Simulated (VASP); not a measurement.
# CuCl (P6_3mc) in VASP: a series of runs, part 2 of 2

VASP 6.6.1.

### Step 4. Band structure, HSE03

Contents of POSCAR:

```
CuCl
1.0
    3.9100000000      0.0000000000      0.0000000000
   -1.9550000000      3.3861593288      0.0000000000
    0.0000000000      0.0000000000      6.4200000000
Cu Cl
2 2
Direct
    0.6666666667      0.3333333333      0.5000000000
    0.3333333333      0.6666666667      0.0000000000
    0.6666666667      0.3333333333      0.8850000000
    0.3333333333      0.6666666667      0.3850000000
```

Contents of INCAR.step1:

```
SYSTEM = CuCl
ALGO = Normal ; EDIFF = 1E-5
ENCUT = 520 ; GGA = PE
ISIF = 2 ; ISMEAR = 0
KPAR = 4 ; LASPH = .True.
LCHARG = .False. ; LMAXMIX = 4
LREAL = .False. ; LWAVE = .True.
NBANDS = 26 ; NELM = 100
PREC = Accurate ; SIGMA = 0.02
```

Contents of INCAR.step2:

```
SYSTEM = CuCl
ALGO = Normal ; EDIFF = 1E-7
ENCUT = 520 ; GGA = PE
HFSCREEN = 0.3 ; ISIF = 2
ISMEAR = 0 ; ISTART = 1
KPAR = 4 ; LASPH = .True.
LCHARG = .False. ; LHFCALC = .True.
LMAXMIX = 4 ; LREAL = .False.
LWAVE = .False. ; NBANDS = 26
NELM = 100 ; PREC = Accurate
PRECFOCK = Fast ; SIGMA = 0.02
```

Contents of KPOINTS:

```
k-points
0
Gamma
  6 6 4
  0 0 0
```

Contents of KPOINTS_OPT:

```
path GMKGALHA,LM,KH
10
line-mode
reciprocal
 0.0000000000  0.0000000000  0.0000000000  G
 0.5000000000  0.0000000000  0.0000000000  M

 0.5000000000  0.0000000000  0.0000000000  M
 0.3333333333  0.3333333333  0.0000000000  K

 0.3333333333  0.3333333333  0.0000000000  K
 0.0000000000  0.0000000000  0.0000000000  G

 0.0000000000  0.0000000000  0.0000000000  G
 0.0000000000  0.0000000000  0.5000000000  A

 0.0000000000  0.0000000000  0.5000000000  A
 0.5000000000  0.0000000000  0.5000000000  L

 0.5000000000  0.0000000000  0.5000000000  L
 0.3333333333  0.3333333333  0.5000000000  H

 0.3333333333  0.3333333333  0.5000000000  H
 0.0000000000  0.0000000000  0.5000000000  A

 0.5000000000  0.0000000000  0.5000000000  L
 0.5000000000  0.0000000000  0.0000000000  M

 0.3333333333  0.3333333333  0.0000000000  K
 0.3333333333  0.3333333333  0.5000000000  H
```

On the command line:

```sh
cat potpaw_PBE.64/Cu/POTCAR potpaw_PBE.64/Cl/POTCAR > POTCAR
cp INCAR.step1 INCAR
mpirun -np 4 vasp_std > vasp.out
cp INCAR.step2 INCAR
mpirun -np 4 vasp_std > vasp.out
```

It took 47 min on 4 MPI ranks of Intel Xeon 6975P-C (Granite Rapids), shared host; peak memory 0.45 GiB.

It converged, with:

| Property | Result |
| --- | --- |
| Free energy | -14.6602 eV |
| Pressure | -1.9 GPa |
| Largest force | 0.067 eV/Å |
| Band gap on the k mesh | 2.01 eV, direct |
| Band gap along the path | 2.01 eV, direct |

Forces on the atoms (eV/Å):
```
Cu   0.000  0.000  0.067
Cu   0.000  0.000  0.067
Cl   0.000  0.000 -0.067
Cl   0.000  0.000 -0.067
```

Stress tensor (GPa, compression positive):
```
-1.65  0.00  0.00
 0.00 -1.65  0.00
 0.00  0.00 -2.40
```

Levels at the corners of the path, in eV from the valence-band top:
| point | band 14 | band 15 | band 16 | band 17 | band 18 | band 19 | band 20 | band 21 | band 22 | band 23 |
| --- | --- | --- | --- | --- | --- | --- | --- | --- | --- | --- |
| Γ | -0.49 | -0.49 | -0.23 | 0.00 | 0.00 | 2.01 | 4.22 | 8.11 | 8.35 | 8.35 |
| M | -1.46 | -1.25 | -1.21 | -0.68 | -0.65 | 4.89 | 5.50 | 6.21 | 7.26 | 8.93 |
| M | -1.46 | -1.25 | -1.21 | -0.68 | -0.65 | 4.89 | 5.50 | 6.21 | 7.26 | 8.93 |
| K | -1.25 | -1.25 | -1.07 | -0.95 | -0.95 | 6.13 | 6.27 | 6.27 | 7.90 | 8.50 |
| K | -1.25 | -1.25 | -1.07 | -0.95 | -0.95 | 6.13 | 6.27 | 6.27 | 7.90 | 8.50 |
| Γ | -0.49 | -0.49 | -0.23 | 0.00 | 0.00 | 2.01 | 4.22 | 8.11 | 8.35 | 8.35 |
| Γ | -0.49 | -0.49 | -0.23 | 0.00 | 0.00 | 2.01 | 4.22 | 8.11 | 8.35 | 8.35 |
| A | -0.93 | -0.25 | -0.25 | -0.25 | -0.25 | 3.64 | 3.64 | 7.36 | 7.36 | 8.61 |
| A | -0.93 | -0.25 | -0.25 | -0.25 | -0.25 | 3.64 | 3.64 | 7.36 | 7.36 | 8.61 |
| L | -1.49 | -0.93 | -0.93 | -0.92 | -0.92 | 4.84 | 4.84 | 6.83 | 6.83 | 8.86 |
| L | -1.49 | -0.93 | -0.93 | -0.92 | -0.92 | 4.84 | 4.84 | 6.83 | 6.83 | 8.86 |
| H | -1.35 | -1.25 | -1.25 | -0.90 | -0.90 | 5.93 | 5.93 | 7.18 | 7.18 | 7.59 |
| H | -1.35 | -1.25 | -1.25 | -0.90 | -0.90 | 5.93 | 5.93 | 7.18 | 7.18 | 7.59 |
| A | -0.93 | -0.25 | -0.25 | -0.25 | -0.25 | 3.64 | 3.64 | 7.36 | 7.36 | 8.61 |
| L | -1.49 | -0.93 | -0.93 | -0.92 | -0.92 | 4.84 | 4.84 | 6.83 | 6.83 | 8.86 |
| M | -1.46 | -1.25 | -1.21 | -0.68 | -0.65 | 4.89 | 5.50 | 6.21 | 7.26 | 8.93 |
| K | -1.25 | -1.25 | -1.07 | -0.95 | -0.95 | 6.13 | 6.27 | 6.27 | 7.90 | 8.50 |
| H | -1.35 | -1.25 | -1.25 | -0.90 | -0.90 | 5.93 | 5.93 | 7.18 | 7.18 | 7.59 |

Caveat: the PAW data sets were made with another functional, which shifts forces and pressure a little.

### Step 5. Band structure, PBE0

POSCAR is that of step 4.

INCAR.step1 is that of step 4.

Contents of INCAR.step2:

```
SYSTEM = CuCl
AEXX = 0.25 ; ALGO = Normal
EDIFF = 1E-7 ; ENCUT = 520
GGA = PE ; HFRCUT = -1
ISIF = 2 ; ISMEAR = 0
ISTART = 1 ; KPAR = 4
LASPH = .True. ; LCHARG = .False.
LHFCALC = .True. ; LMAXMIX = 4
LREAL = .False. ; LWAVE = .False.
NBANDS = 26 ; NELM = 100
PREC = Accurate ; PRECFOCK = Fast
SIGMA = 0.02
```

KPOINTS is that of step 4.

KPOINTS_OPT is that of step 4.

On the command line:

```sh
cat potpaw_PBE.64/Cu/POTCAR potpaw_PBE.64/Cl/POTCAR > POTCAR
cp INCAR.step1 INCAR
mpirun -np 4 vasp_std > vasp.out
cp INCAR.step2 INCAR
mpirun -np 4 vasp_std > vasp.out
```

Wall time 44 min (4 MPI ranks of Intel Xeon 6975P-C (Granite Rapids), shared host); peak memory 0.36 GiB.

It converged, with:

```yaml
Free_energy: -16.1542 eV
Pressure: -2.1 GPa
Largest_force: 0.066 eV/Å
Band_gap_on_the_k_mesh: 2.98 eV, direct
Band_gap_along_the_path: 2.98 eV, direct
```

Forces in eV/Å, atoms in the order of the input:
```
Cu   0.000  0.000  0.066
Cu   0.000  0.000  0.066
Cl   0.000  0.000 -0.066
Cl   0.000  0.000 -0.066
```

Stress tensor (GPa, compression positive):
```
-1.89  0.00  0.00
 0.00 -1.89  0.00
 0.00  0.00 -2.61
```

Levels at the corners of the path, in eV from the valence-band top:
| point | band 15 | band 16 | band 17 | band 18 | band 19 | band 20 | band 21 | band 22 |
| --- | --- | --- | --- | --- | --- | --- | --- | --- |
| Γ | -0.50 | -0.24 | 0.00 | 0.00 | 2.98 | 5.23 | 9.15 | 9.39 |
| M | -1.29 | -1.24 | -0.70 | -0.67 | 5.92 | 6.51 | 7.21 | 8.30 |
| M | -1.29 | -1.24 | -0.70 | -0.67 | 5.92 | 6.51 | 7.21 | 8.30 |
| K | -1.29 | -1.10 | -0.98 | -0.98 | 7.12 | 7.32 | 7.32 | 8.92 |
| K | -1.29 | -1.10 | -0.98 | -0.98 | 7.12 | 7.32 | 7.32 | 8.92 |
| Γ | -0.50 | -0.24 | 0.00 | 0.00 | 2.98 | 5.23 | 9.15 | 9.39 |
| Γ | -0.50 | -0.24 | 0.00 | 0.00 | 2.98 | 5.23 | 9.15 | 9.39 |
| A | -0.26 | -0.26 | -0.26 | -0.26 | 4.64 | 4.64 | 8.38 | 8.38 |
| A | -0.26 | -0.26 | -0.26 | -0.26 | 4.64 | 4.64 | 8.38 | 8.38 |
| L | -0.95 | -0.95 | -0.95 | -0.95 | 5.84 | 5.84 | 7.86 | 7.86 |
| L | -0.95 | -0.95 | -0.95 | -0.95 | 5.84 | 5.84 | 7.86 | 7.86 |
| H | -1.29 | -1.29 | -0.92 | -0.92 | 6.96 | 6.96 | 8.19 | 8.19 |
| H | -1.29 | -1.29 | -0.92 | -0.92 | 6.96 | 6.96 | 8.19 | 8.19 |
| A | -0.26 | -0.26 | -0.26 | -0.26 | 4.64 | 4.64 | 8.38 | 8.38 |
| L | -0.95 | -0.95 | -0.95 | -0.95 | 5.84 | 5.84 | 7.86 | 7.86 |
| M | -1.29 | -1.24 | -0.70 | -0.67 | 5.92 | 6.51 | 7.21 | 8.30 |
| K | -1.29 | -1.10 | -0.98 | -0.98 | 7.12 | 7.32 | 7.32 | 8.92 |
| H | -1.29 | -1.29 | -0.92 | -0.92 | 6.96 | 6.96 | 8.19 | 8.19 |

Caveat: the PAW data sets were made with another functional, which shifts forces and pressure a little.

### Step 6. Summary

| task | level | potentials or basis | k mesh | cutoff (eV) | smearing | GW scheme | GW iterations | cutoff of the response function | frequency points | empty bands | mesh quality | gap on the mesh (eV) | pressure (GPa) | largest force (eV/Å) |
| --- | --- | --- | --- | --- | --- | --- | --- | --- | --- | --- | --- | --- | --- | --- |
| G0W0 quasiparticle levels | LDA | VASP PAW LDA potentials, release 64 (Cu_GW, Cl_GW) | 4 × 4 × 2 | 500 | gaussian 0.01 eV | G0W0 | 1 | 150 | 50 | 354 | coarse | - | - | - |
| band structure | HSE06 | VASP PAW PBE potentials, release 64 (Cu, Cl) | 6 × 6 × 4 | 520 | gaussian 0.02 eV | - | - | - | - | - | not flagged | 2.28 | -2.0 | 0.07 |
| band structure | HSE03 | VASP PAW PBE potentials, release 64 (Cu, Cl) | 6 × 6 × 4 | 520 | gaussian 0.02 eV | - | - | - | - | - | not flagged | 2.01 | -1.9 | 0.07 |
| band structure | PBE0 | VASP PAW PBE potentials, release 64 (Cu, Cl) | 6 × 6 × 4 | 520 | gaussian 0.02 eV | - | - | - | - | - | not flagged | 2.98 | -2.1 | 0.07 |

Alike in all rows: no spin polarisation; cell as given.

Caveats: some runs use coarse meshes; the PAW data sets were made with another functional, which shifts forces and pressure a little (some runs); bands, screening cutoff and mesh are small and nothing is extrapolated, so the quasiparticle values aren't converged (some runs).

Absolute energies hang on the potentials; compare differences alone.
